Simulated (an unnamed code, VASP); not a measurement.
## One calculation of CuCl, two programs

Contents of INCAR:

```
SYSTEM = CuCl
  PREC = Accurate
  ENCUT = 520
  EDIFF = 1E-7
  ISMEAR = -1
  SIGMA = 0.05
  LREAL = .False.
  LASPH = .True.
  NELM = 100
  ALGO = Normal
  ISIF = 2
  LWAVE = .False.
  LCHARG = .True.
  GGA = PS
  LELF = .True.
  LVHAR = .True.
  NBANDS = 26
```

KPOINTS

```
Automatic mesh
0
Gamma
  8 8 4
  0 0 0
```

File POSCAR:

```
CuCl
1.0
    3.9100000000      0.0000000000      0.0000000000
   -1.9550000000      3.3861593288      0.0000000000
    0.0000000000      0.0000000000      6.4200000000
Cu Cl
2 2
Direct
    0.6666666667      0.3333333333      0.5000000000
    0.3333333333      0.6666666667      0.0000000000
    0.6666666667      0.3333333333      0.8850000000
    0.3333333333      0.6666666667      0.3850000000
```

Contents of input.yaml:

```yaml
crystal:
  lattice:
    - [3.91, 0.0, 0.0]
    - [-1.955, 3.3861593288, 0.0]
    - [0.0, 0.0, 6.42]
  atoms:
    - { symbol: Cu, position: [0.6666666667, 0.3333333333, 0.5] }
    - { symbol: Cu, position: [0.3333333333, 0.6666666667, 0.0] }
    - { symbol: Cl, position: [0.6666666667, 0.3333333333, 0.885] }
    - { symbol: Cl, position: [0.3333333333, 0.6666666667, 0.385] }
hamiltonian:
  xc: pbesol
  pseudopotentials: { kind: paw }
kpoints:
  mp_grid: { grid: [8, 8, 4] }
scf:
  occupations: { method: fermi_dirac, width: 0.05 }
output:
  forces: true
  stress: true
  eigenvalues: true
  write_density: true
  write_potential: true
  elf: true
  volumetric_format: npy
```

Alike in both runs: task single point; functional PBEsol; k mesh 8 × 8 × 4; occupations fermi-dirac, width 0.05 eV; no spin polarisation.

|  | VASP | unnamed code |
| --- | --- | --- |
| version | VASP 6.6.1 | unnamed code |
| potentials or method | VASP PAW PBE potentials, release 64 (Cu, Cl) | unnamed-code PAW |
| plane-wave cutoff (eV) | 520 | 420 |
| valence electrons in the cell | 36 | 52 |

|  | VASP | unnamed code | unnamed code less VASP |
| --- | --- | --- | --- |
| gap on the k mesh at the Fermi level (eV) | 0.33 | 0.34 | +0.002 |
| least direct gap on the mesh (eV) | 0.33 | 0.34 | +0.002 |
| pressure (GPa) | -5.8 | -5.9 | -0.13 |
| largest component of the traceless stress (GPa) | 0.14 | 0.11 | -0.029 |
| rms of the force components (eV/Å) | 0.016 | 0.014 | -0.0019 |

Atom by atom the forces differ by 0.002 eV/Å (rms over components). The two sets of potentials don't hold the same shells in valence.

Caveats: the PAW data sets were made with another functional, which shifts forces and pressure a little (VASP); the PAW data sets come from PBE, with cores solved anew for the run's functional, which leaves a small shift of forces and pressure (unnamed code). A hybrid or GW would open this gap; PBEsol tends to underestimate it.

How long it took:

- unnamed code: 8.2 s of wall time on 1 thread of an Intel Xeon at 2.3 GHz, started by `dft run input.yaml --threads 1 --pin off --max-ram 3584MiB --backend cpu --events-out ev --progress --plain --runs-dir out`.

Each run was timed once on a host shared with other jobs, which can slow it. A run may also have computed things that aren't shown. The unnamed code was a development build. These times show the scale of the cost.
